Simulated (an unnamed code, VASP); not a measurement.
**Two plane-wave programs on Mg2Ge**

File INCAR:

```
PREC     = Accurate       # precision mode
ENCUT    = 520            # plane-wave cutoff, eV
EDIFF    = 1E-7           # SCF threshold, eV
ISMEAR   = -1             # smearing method
SIGMA    = 0.05           # smearing width, eV
LREAL    = F              # projectors in reciprocal space
LASPH    = T              # aspherical terms in the spheres
NELM     = 60             # most SCF steps
ALGO     = Normal         # electronic algorithm
ISIF     = 2              # what is computed and relaxed
LWAVE    = F              # write WAVECAR
LCHARG   = F              # write CHGCAR
GGA      = PE             # functional
NBANDS   = 27             # bands
```

File KPOINTS:

```
Automatic mesh
0
Gamma
  6 6 6
```

Contents of POSCAR:

```
Mg2Ge
1.0
    0.0000000000      3.9726059768      3.9726059768
    3.9726059768      0.0000000000      3.9726059768
    3.9726059768      3.9726059768      0.0000000000
Ge Mg
2 4
Direct
    0.7500000000      0.7500000000      0.7500000000
    0.5000000000      0.5000000000      0.5000000000
    0.1250000000      0.1250000000      0.6250000000
    0.1250000000      0.6250000000      0.1250000000
    0.6250000000      0.1250000000      0.1250000000
    0.1250000000      0.1250000000      0.1250000000
```

Contents of input.yaml:

```yaml
crystal:
  lattice:
    - [0.0, 3.9726059768, 3.9726059768]
    - [3.9726059768, 0.0, 3.9726059768]
    - [3.9726059768, 3.9726059768, 0.0]
  atoms:
    - { symbol: Ge, position: [0.75, 0.75, 0.75] }
    - { symbol: Ge, position: [0.5, 0.5, 0.5] }
    - { symbol: Mg, position: [0.125, 0.125, 0.625] }
    - { symbol: Mg, position: [0.125, 0.625, 0.125] }
    - { symbol: Mg, position: [0.625, 0.125, 0.125] }
    - { symbol: Mg, position: [0.125, 0.125, 0.125] }
hamiltonian:
  xc: pbe
  pseudopotentials: { kind: paw }
kpoints:
  mp_grid: { grid: [6, 6, 6] }
scf:
  occupations: { method: fermi_dirac, width: 0.05 }
output:
  forces: true
  stress: true
  eigenvalues: true
```

Change from the starting cell: volume scaled by 0.96.

Alike in both runs: task single point; functional PBE; k mesh 6 × 6 × 6; occupations fermi-dirac, width 0.05 eV; no spin polarisation.

```csv
,VASP,unnamed code
version,VASP 6.6.1,unnamed code
potentials or method,"VASP PAW PBE potentials, release 64 (Ge_d, Mg)",unnamed-code PAW
plane-wave cutoff (eV),520,420
valence electrons in the cell,36,68
```

|  | VASP | unnamed code | unnamed code less VASP |
| --- | --- | --- | --- |
| gap on the k mesh at the Fermi level (eV) | none | none | - |
| pressure (GPa) | 1.7 | 1.8 | +0.07 |

A gap of «none» marks a metal or a gap that the smearing closes. The functional is the same, so the differences come from potentials, cutoffs and numerics. The two sets of potentials don't hold the same shells in valence.

Time and hardware:

|  | VASP | unnamed code |
| --- | --- | --- |
| wall time | not given | 4.6 s |
| run on | 1 core | 2 threads |
| processor | Intel Xeon Platinum 8259CL (Skylake/Cascade Lake) | Intel Xeon at 2.5 GHz (Skylake/Cascade Lake) |
| launch command | `mpirun -np 1 vasp_std > vasp.out` | `dft run input.yaml --threads 2 --pin off --max-ram 5120MiB --backend cpu --events-out ev --progress --plain --runs-dir out` |

Each run was timed once on a host shared with other jobs, which can slow it. A run may also have computed things that aren't shown. The unnamed code was a development build. These times show the scale of the cost.
